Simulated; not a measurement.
Runs of the program on LiO. The typed cell holds 2 atoms: a = 2.538 Å, b = 2.538 Å, c = 2.538 Å, α = 90.00°, β = 90.00°, γ = 90.00°. The cell comes from a database or a generator and needn't be the stable form of this composition.

```csv
share of exact exchange,gap on the mesh (eV),pressure (GPa),largest force (eV/Å)
0.2,none,(b),0.45
0.15,none,-5.3,0.46
0.05,none,(c),0.47
0.25,none,-7.1,0.45
0.3,none,(a),0.43
0.1,none,-4.5,0.47
```

Alike in all rows: task single point; level HSE06 form with a typed share of exact exchange; potentials or basis built-in PAW; no spin polarisation; cell atom 1 moved 0.30 Å; k mesh 5 × 5 × 5; cutoff (eV) 420; smearing fermi-dirac 0.05 eV; the mesh is coarse, so values aren't converged.

Q: Estimate the missing entries.

A: (a) -7.9; (b) -6.2; (c) -3.6.

Caveats: all runs use coarse meshes; an odd number of electrons without spin polarisation forces a metal; a magnetic or distorted state may lie lower; the PAW data sets come from PBE, with cores solved anew for the run's functional, which leaves a small shift of forces and pressure; the thresholds are loose for stress.

A gap of «none» marks a metal or a gap under the smearing width.

Cost: 6 timed runs behind this (inputs of 2 atoms) needed 8.4 to 13 s of wall time each (median 10 s), on 2 threads of Arm Neoverse V1. Launch command: `dft run input.yaml --threads 2 --pin off --max-ram 5632MiB --backend cpu --events-out ev --progress --plain --runs-dir out`. The hosts were shared, so the times are rough. The program was a development build.
